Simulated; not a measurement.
Input for the program (plane-wave DFT), LiMoO₂:

```yaml
crystal:
  lattice:
    - [1.3846350788, 0.7994194355, 5.349834149]
    - [-1.3846350788, 0.7994194355, 5.349834149]
    - [0.0, -1.598838871, 5.349834149]
  atoms:
    - { symbol: Li, position: [1.436, 0.877, 1.494] }
    - { symbol: Mo, position: [0.936, 0.377, 0.994], spin: 0.07 }
    - { symbol: O, position: [1.18239321, 0.62339321, 1.24039321], spin: 0.01 }
    - { symbol: O, position: [1.68960679, 1.13060679, 1.74760679], spin: 0.01 }
basis:
  ecutwfc: 260
kpoints:
  mp_grid: { grid: [6, 6, 6] }
hamiltonian:
  xc: pbe
scf:
  occupations: { method: gaussian, width: 0.1 }
  lower_state_search: "off"
output:
  forces: true
  stress: true
  eigenvalues: true
  populations: true
magnetization:
  spin_polarized: true
```

Command:

```bash
dft run input.yaml --threads 1 --pin off --max-ram 1331MiB --backend cpu --events-out ev --progress --plain --runs-dir out
```

From the log (HF is the Harris–Foulkes energy, dr2 the density residual in eV):

```text
Warning: basis.ecutwfc = 260 eV is below the records' recommended 420 eV, and the density's cutoff is lower with it unless basis.ecutrho_ratio is high enough to keep the records' density cutoff: compare with a run at a higher cutoff
basis.fft_grid_basis auto: the FFT boxes are laid along the combinations [[1, 0, -1], [0, 1, -1], [0, 0, 1]] of the cell's own vectors, 2.769, 2.769 and 5.584 Å long. The dense box has 15×15×30 points. Along the cell's own vectors, as sized, it would have 30×30×30, 4.00 times as many. Of the 12 symmetry operations that the crystal satisfies within crystal.symmetry.tolerance (time reversal apart …
Pseudopotential: Li, paw, valence charge 3, recommended cutoff 420 eV (normal)
Pseudopotential: Mo, paw, valence charge 14, recommended cutoff 420 eV (normal)
Pseudopotential: O, paw, valence charge 6, recommended cutoff 420 eV (normal)
Crystal: 4 atoms, lattice volume = 35.531 Å³
Basis set: ecut = 260 eV, 357 PW (Γ), FFT grids on a1−a3, a2−a3, a3, exchange–correlation on 30×30×60 points (8 copies of the dense FFT grid, shifted against one another)
Bands: 19, of which v1, the nominal top of the filled ones, is band 15 counted from 1 (14 counted from 0)
Symmetry: 12 space group operations
Space group: R-3m (ITA 166), of the structure as read, at distance tolerance 3.3e-5 Å
k-points: 32 of 216
Initial density: superposition of atomic densities
Starting moments: Σ|m| = 0.09 μB on 3 of 4 sites
SCF iter   1: HF=-6295.729726 eV  Δρ=4.83e-2 (↑4.83e-2 ↓4.72e-2) dr2=4.41e0  dr2_m=1.18e-3  M=0.034 μB ∫|m|=0.036 μB
SCF iter   2: HF=-6295.172423 eV  Δρ=3.23e-2 (↑3.23e-2 ↓3.15e-2) dr2=1.78e0  dr2_m=6.21e-4  M=0.032 μB ∫|m|=0.034 μB
SCF iter   3: HF=-6294.820672 eV  Δρ=1.36e-2 (↑1.34e-2 ↓1.36e-2) dr2=9.52e-2  dr2_m=2.14e-4  M=0.042 μB ∫|m|=0.043 μB
SCF iter   4: HF=-6294.810883 eV  Δρ=6.63e-3 (↑6.63e-3 ↓6.58e-3) dr2=4.73e-2  dr2_m=1.26e-4  M=0.040 μB ∫|m|=0.041 μB
   ...
SCF iter  38: F=-6294.807349 eV  HF=-6294.807349 eV  Δρ=1.00e-6 (↑1.00e-6 ↓9.14e-7) dr2=5.41e-11  dr2_m=2.80e-10  M=0.116 μB ∫|m|=0.118 μB
SCF iter  39: F=-6294.807349 eV  HF=-6294.807349 eV  Δρ=6.31e-7 (↑6.31e-7 ↓6.26e-7) dr2=6.48e-12  dr2_m=1.28e-10  M=0.116 μB ∫|m|=0.118 μB
SCF iter  40: F=-6294.807349 eV  HF=-6294.807349 eV  Δρ=2.86e-7 (↑2.73e-7 ↓2.86e-7) dr2=3.27e-13  dr2_m=2.53e-11  M=0.117 μB ∫|m|=0.118 μB
SCF 1 converged in 40 iterations: F = -6294.807349 eV  dr2 = 3.27e-13
SCF converged after 40 iterations
Magnetization: 0.1166 μB (14.5583 up, 14.4417 down)
Absolute magnetization: 0.1186 μB (∫|ρ↑−ρ↓|, with the PAW one-centre terms)
Per-site moments (μB) at R_I (Å): [(5.9910e-5, 0.8447), (0.0657, 0.8753), (0.0078, 0.8447), (0.0078, 0.8447)]
Free energy (F): -6294.807349 eV
E sigma→0 (E₀):  -6294.802101 eV
Entropy (-TS):   -0.010495 eV (-2.624 meV/atom)
Fermi energy:    14.421882 eV
--- Forces (eV/Å), atoms counted from 1 ---
  atom   1  Li    -0.00000000     0.00000000     0.00000000
  atom   2  Mo     0.00000000     0.00000000    -0.00000000
  atom   3  O      0.00000000     0.00000000     0.21550839
  atom   4  O      0.00000000    -0.00000000    -0.21550839
--- Stress (GPa, compression-positive) ---
        0.911317       0.000000       0.000000
        0.000000       0.911317      -0.000000
        0.000000      -0.000000       0.226394
  P = ⅓ Tr σ = 0.6830 GPa (6.830 kbar)
```

The inputs are trials, many of them unsound on purpose. Their numbers show the effect of the settings and aren't properties of the material.

Run times: of two timed runs behind this (PBE single point; inputs of 4 atoms), the shorter needed 13 s of wall time and the longer 17 s, on one thread (processor not recorded). The program was a development build.
